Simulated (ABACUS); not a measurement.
Crystal: LaP.

```
La P
1.0
     0.00000    3.01250    3.01250
     3.01250    0.00000    3.01250
     3.01250    3.01250    0.00000
La P
1 1
Cartesian
  0.0000 0.0000 0.0000
  3.0125 3.0125 3.0125
```

```yaml
Program: ABACUS 3.10.1
Task: single point
Functional: PBE
Potentials_or_basis: PseudoDojo NC SR 0.4.1 PBE standard
Cutoff: 1510 eV
Density_cutoff: 6041 eV
Basis: DZP LCAO (the cutoffs set its grid)
k_mesh: 8 × 8 × 8
Occupations: fermi-dirac, width 0.05 eV
Spin: no spin polarisation
```

On this cell: pressure 1.6 GPa; largest force zero by symmetry; band gap on the k mesh none (metal or under the smearing width).

The same run follows on a disturbed copy (atoms moved at random, drawn with an rms of 0.05 Å):

```
La P
1.0
     0.00000    3.01250    3.01250
     3.01250    0.00000    3.01250
     3.01250    3.01250    0.00000
La P
1 1
Direct
  0.01133 0.99369 0.99740
  0.48701 0.49990 0.50433
```

Task: What does the disturbed cell give?

Result: The energy (extrapolated to zero smearing) moves by +4.4 meV/atom; pressure 1.7 GPa; largest force 0.227 eV/Å; band gap on the k mesh 0.02 eV, indirect (least direct gap 0.21 eV).

Forces in eV/Å, atoms in the order of the input:
```
La   0.104 -0.139 -0.146
P   -0.104  0.139  0.146
```

Stress tensor (GPa, compression positive):
```
 1.62  0.06  0.07
 0.06  1.73 -0.08
 0.07 -0.08  1.75
```

Caveats: the atomic orbitals were generated for these runs and aren't a published set; the basis of atomic orbitals isn't converged, which shifts pressures, moduli and gaps; spin-orbit coupling is left out, which moves the levels of the heavy elements (some runs).

A k mesh can miss the band edges.

Run times: of two timed runs behind this (PBE single point; inputs of 2 atoms), the shorter took 4.8 s of wall time and the longer 6.6 s, on 4 MPI ranks of Intel Xeon Platinum 8581C (Emerald Rapids). Launch command: `OMP_NUM_THREADS=1 mpirun -np 4 abacus > log`. The hosts were shared with other jobs.
